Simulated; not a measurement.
# ZrO2: the effect of functional

Crystal: ZrO2.

```xyz
12
Lattice="5.2600 0.0000 0.0000 0.0000 5.0680 0.0000 0.0000 0.0000 5.0770" Properties=species:S:1:pos:R:3 pbc="T T T"
Zr    2.7878    3.7148    1.2692
Zr    2.4722    1.3532    3.8077
Zr    0.1578    1.3532    1.2692
Zr    5.1022    3.7148    3.8077
O     3.8345    2.3465    2.5385
O     1.4255    2.7215    0.0000
O     1.2045    2.7215    2.5385
O     4.0555    2.3465    0.0000
O     4.5289    4.7234    2.0003
O     0.7311    0.3446    4.5388
O     1.8989    0.3446    2.0003
O     3.3611    4.7234    4.5388
```

Measurements of this composition are mostly on another form, of space group No. 14.

Alike in all runs:

| Property | Result |
| --- | --- |
| Program | unnamed code |
| Task | band structure |
| Potentials or basis | all-electron LAPW, scalar-relativistic |
| Cutoff | 334 eV |
| Basis error allowed | 0.002 eV/atom |
| k mesh | 5 × 5 × 5 |
| Occupations | fermi-dirac, width 0.05 eV |
| Spin | no spin polarisation |

Q: One run gave: gap on the mesh 3.78 eV; pressure -6.3 GPa; largest force 0.21 eV/Å. Which functional did it use?
A. r2SCAN
B. LDA
C. PBE
D. PBEsol

A: B.

| functional | gap on the mesh (eV) | pressure (GPa) | largest force (eV/Å) |
| --- | --- | --- | --- |
| PBE | 3.89 | 6.2 | 0.24 |
| LDA | 3.78 | -6.3 | 0.21 |
| PBEsol | 3.82 | -1.0 | 0.22 |
| r2SCAN | 4.39 | 2.4 | 0.23 |

A k mesh can miss the band edges.

Not every run made on this cell is shown here.

Wall time of the runs with 12 atoms in the input: LDA band structure, 67 s; PBE band structure, 70 s; PBEsol band structure, 71 s; r2SCAN band structure, 74 s. They ran on 8 threads of Intel Xeon at 2.7 GHz. The times give a sense of scale, and aren't a controlled comparison. The hosts were shared with other jobs. The program was a development build.
